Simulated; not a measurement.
**From the elastic tensor of SnAs at 10 GPa (stress–strain coefficients) to moduli and sound speeds**

The calculation used DFT PBEsol, scalar-relativistic, plane waves, PAW. Settings: 420 eV plane-wave cutoff, Γ-centred 14×14×14 mesh, Fermi-Dirac smearing of 0.15 eV. No spin polarisation.

Symmetry: Fm-3m, No. 225, cubic system. Conventional cell: a = 5.515 Å, b = 5.515 Å, c = 5.515 Å, α = 90.00°, β = 90.00°, γ = 90.00°. Sn (site symmetry m-3m) is surrounded by 6 As at 2.76 Å. Around As (site symmetry m-3m) lie 6 Sn at 2.76 Å.

In a metal, frequencies and elastic constants depend on the k mesh and the smearing, soft modes and shear constants most. Other phases may be more stable at this pressure.

Relaxed-ion constants (GPa, on the Cartesian axes of the calculation):
```
258.7  45.8  45.8   0.0   0.0   0.0
 45.8 258.7  45.8   0.0   0.0   0.0
 45.8  45.8 258.7   0.0   0.0   0.0
  0.0   0.0   0.0  28.3   0.0   0.0
  0.0   0.0   0.0   0.0  28.3   0.0
  0.0   0.0   0.0   0.0   0.0  28.3
```

Density 7.669 g/cm³; 2 atoms in 41.93 Å³.

The values that follow are for a polycrystal of randomly turned grains, by Hill's mean where one number stands. In a crystal this anisotropic the Voigt and Reuss bounds lie far apart, so Hill's mean and the sound speeds and Debye temperature from it are rough.

With S = C⁻¹: B_V = (C11+C22+C33+2(C12+C13+C23))/9, G_V = (C11+C22+C33−C12−C13−C23+3(C44+C55+C66))/15, 1/B_R = S11+S22+S33+2(S12+S13+S23), 15/G_R = 4(S11+S22+S33−S12−S13−S23)+3(S44+S55+S66); Hill is their mean. Then v_l = √((B+4G/3)/ρ), v_t = √(G/ρ), v_m = [(2/v_t³+1/v_l³)/3]^(−1/3) and Θ = (ħ/k_B)·v_m·(6π²n/V)^(1/3) for n atoms in the volume V; E = 9BG/(3B+G), ν = (3B−2G)/(2(3B+G)) and A^U = 5G_V/G_R + B_V/B_R − 6.

```json
{"Bulk modulus, Voigt / Reuss / Hill": "116.8 / 116.8 / 116.8 GPa", "Shear modulus, Voigt / Reuss / Hill": "59.6 / 40.1 / 49.8 GPa", "Young's modulus": "131 GPa", "Poisson ratio": "0.313", "Pugh ratio B/G": "2.34", "Universal anisotropy index": "2.43", "Longitudinal and transverse sound speeds": "4888 and 2549 m/s", "Debye temperature from the mean sound speed": "308 K"}
```

Cost: 1 run of about 1.6 core-minutes, on Arm Neoverse V2 (shared hosts).